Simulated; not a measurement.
(001) slab cut from the bulk of TiCl$_{3}$, R-3 (No. 148); the slab's formula is TiCl3:

```xyz
16
Lattice="5.9613 0.0000 0.0000 -2.9807 5.1626 0.0000 0.0000 0.0000 23.6749" Properties=species:S:1:pos:R:3 pbc="T T T"
Cl    1.9620    3.4886    7.5000
Cl   -1.0216    5.1174    7.5000
Cl   -0.9404    1.7192    7.5000
Ti    0.0000    3.4418    8.9014
Ti    0.0000    0.0000    8.9047
Cl    1.0187    5.1158   10.3061
Cl   -1.9591    3.4870   10.3061
Cl    0.9404    1.7226   10.3061
Cl    1.9620    0.0469   13.3688
Cl    4.9397    1.6757   13.3688
Cl    2.0403    3.4401   13.3688
Ti    0.0000    0.0000   14.7702
Ti    2.9807    1.7209   14.7735
Cl    1.0187    1.6740   16.1749
Cl    4.0022    0.0452   16.1749
Cl    3.9210    3.4434   16.1749
```

Theory: DFT PBE+D3(BJ), scalar-relativistic, plane waves, PAW. Plane waves to 420 eV, a k mesh through Γ of 6×6×1 on the computed 16-atom cell and Gaussian smearing (0.10 eV); collinear spin. A dipole correction removes the field between periodic images along c.

Question: What forces act on the atoms?

Answer:
```
atom Fx (eV/Å) Fy (eV/Å) Fz (eV/Å)
 Cl1     -0.004     -0.008     -0.048
 Cl2      0.009      0.000     -0.048
 Cl3     -0.004      0.007     -0.048
 Ti4      0.000      0.000      0.051
 Ti5      0.000      0.000      0.051
 Cl6      0.001      0.000      0.009
 Cl7     -0.001      0.001      0.009
 Cl8     -0.001     -0.001      0.009
 Cl9     -0.001      0.000     -0.009
Cl10      0.000     -0.001     -0.009
Cl11      0.001      0.001     -0.009
Ti12      0.000      0.000     -0.051
Ti13      0.000      0.000     -0.051
Cl14      0.004      0.008      0.048
Cl15     -0.009      0.000      0.048
Cl16      0.004     -0.007      0.048
```

Cost: 1 run of about 2.5 core-minutes, on Arm Neoverse V2 (shared hosts).